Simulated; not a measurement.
## TiB2: equation of state with r2SCAN

TiB2:

```
Ti B
1.0
     3.02920    0.00000    0.00000
    -1.51460    2.62336    0.00000
     0.00000    0.00000    3.22840
Ti B
1 2
Direct
  0.00000 0.00000 0.00000
  0.66667 0.33333 0.50000
  0.33333 0.66667 0.50000
```

* Program: an electronic-structure code
* Task: equation of state
* Functional: r2SCAN
* Potentials or basis: all-electron LAPW, scalar-relativistic
* Basis error allowed: 0.002 eV/atom
* k mesh: 10 × 10 × 8
* Occupations: fermi-dirac, width 0.05 eV
* Spin: no spin polarisation

- Equilibrium volume: 8.51 Å³/atom
- Bulk modulus at fixed shape and positions: 263 GPa
- Pressure derivative of the bulk modulus: 3.8

Energy against volume, from the lowest point:
```csv
volume (Å³/atom),energy (meV/atom)
8.039,23.67
8.210,9.27
8.381,1.60
8.552,0.00
8.723,3.91
8.894,12.86
9.065,26.34
```

All runs of the series together: 31 s on 2 threads of Intel(R) Xeon(R) Platinum 8375C CPU @ 2.90GHz (Ice Lake), on a shared host.

Caveat: the cell was scaled at fixed shape and fractional positions, which overstates the stiffness of a crystal with free parameters, most of all of layers and chains.
